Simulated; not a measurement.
Crystal: LuAs.

```
Lu As
1.0
     0.00000    2.83819    2.83819
     2.83819    0.00000    2.83819
     2.83819    2.83819    0.00000
Lu As
1 1
Direct
  0.50000 0.50000 0.50000
  0.00000 0.00000 0.00000
```

The cell is a database's computed one.

Base run:

| Quantity | Value |
| --- | --- |
| Program | unnamed code |
| Functional | LDA |
| Potentials or basis | all-electron LAPW, scalar-relativistic |
| Cutoff | 244 eV (chosen from the basis error) |
| Basis error allowed | 0.001 eV/atom |
| k mesh | 8 × 8 × 8 |
| Occupations | fermi-dirac, width 0.05 eV |
| Spin | no spin polarisation |

Its results: pressure -5.5 GPa.

After a change of settings the same cell gave: pressure -2.8 GPa. Which change was it?
A. functional from LDA to r2SCAN
B. functional from LDA to PBEsol
C. functional from LDA to PBEsol; potentials or basis from all-electron LAPW, scalar-relativistic to all-electron LAPW, non-relativistic

B.

PBEsol binds less tightly than LDA, so the same cell stands under more pressure.

The runs don't all hold the same shells in valence.

Timing: 6 timed runs behind this (inputs of 2 atoms) took 15 to 23 s of wall time each (median 17 s), on one thread of AMD EPYC 7R43 (Zen 3) or Arm Neoverse V2. The hosts were shared with other jobs. The program was a development build.
